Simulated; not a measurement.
The system is Fe3Si.

```xyz
4
Lattice="2.8356 0.0000 0.0000 0.0000 2.8356 0.0000 0.0000 0.0000 5.5070" Properties=species:S:1:pos:R:3 pbc="T T T"
Fe    1.4178    1.4178    1.3340
Fe    0.0000    0.0000    2.7535
Fe    1.4178    1.4178    4.1730
Si    0.0000    0.0000    0.0000
```

Measurements of this composition are mostly on another form, of space group No. 225.

Base run:

```yaml
Program: an electronic-structure code
Functional: r2SCAN
Potentials_or_basis: all-electron LAPW, scalar-relativistic
Cutoff: 291 eV (chosen from the basis error)
Basis_error_allowed: 0.002 eV/atom
k_mesh: 9 × 9 × 5
Occupations: fermi-dirac, width 0.05 eV
Spin: collinear spin, ferromagnetic start
Starting_moments: "[3.0, 3.0, 3.0, 0.0] μB"
```

Its results: pressure 1.2 GPa; net moment 6.33 μB per cell; site moments Fe +1.96, +2.83; Si -0.13 μB; largest force 0.259 eV/Å.

Task: The run is repeated on the same cell with these changes: functional from r2SCAN to PBEsol. What comes out?

Result: Pressure -8.9 GPa; net moment 4.98 μB per cell; site moments Fe +1.25, +2.66; Si -0.07 μB; largest force 0.086 eV/Å.

Wall-clock times with 4 atoms in the input: PBEsol band structure, 26 s; r2SCAN band structure, 43 s. They ran on 4 threads of Arm Neoverse V2. This isn't a like-for-like benchmark. The hosts were shared, and the program was a development build.
